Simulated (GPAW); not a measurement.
Crystal: SrFeO3.

```
Sr Fe O
1.0
     3.82881    0.00000    0.00000
     0.00000    3.82881    0.00000
     0.00000    0.00000    3.82881
Sr Fe O
1 1 3
Direct
  0.00000 0.00000 0.00000
  0.50000 0.50000 0.50000
  0.50000 0.50000 0.00000
  0.50000 0.00000 0.50000
  0.00000 0.50000 0.50000
```

The cell is a database's computed one.

Base run:

| Item | Value |
| --- | --- |
| Program | GPAW 26.7.0 |
| Functional | PBEsol |
| Potentials or basis | PAW data sets generated in the run's folder for this functional |
| Cutoff | 800 eV |
| Basis | pw |
| k mesh | 6 × 6 × 6 |
| Occupations | fermi-dirac, width 0.05 eV |
| Spin | collinear spin, ferromagnetic start |
| Starting moments | [0.0, 3.0, 0.0, 0.0, 0.0] μB |
| Hubbard terms | Fe d U = 6 eV |

Its results: pressure 6.6 GPa; net moment 4.16 μB per cell; site moments Sr +0.00; Fe +3.98; O +0.02 μB.

Task: After a change of settings the same cell gave: pressure 1.3 GPa; net moment 4.01 μB per cell; site moments Sr +0.01; Fe +3.45; O +0.10 μB. Which change was it?
A. hubbard terms from Fe d U = 6 eV to none
B. hubbard terms from Fe d U = 6 eV to Fe d U = 2 eV
C. k mesh from 6 × 6 × 6 to 5 × 5 × 5; hubbard terms from Fe d U = 6 eV to none
D. k mesh from 6 × 6 × 6 to 7 × 7 × 7; hubbard terms from Fe d U = 6 eV to none

Result: B.

Caveats: a cell with one magnetic atom can't hold antiferromagnetic order, which such compounds often take.

Wall times with 5 atoms in the input: PBEsol single point (2 runs), 40 to 72 s each on one thread of Arm Neoverse V2; PBEsol+U band structure (6 runs), 86 to 93 s each on one thread of AMD EPYC 9R45 (Zen 5); PBEsol band structure, 1.7 min on one thread of AMD EPYC 9R45 (Zen 5). The times give a sense of scale, and aren't a controlled comparison. The hosts were shared with other jobs, which can slow a run.
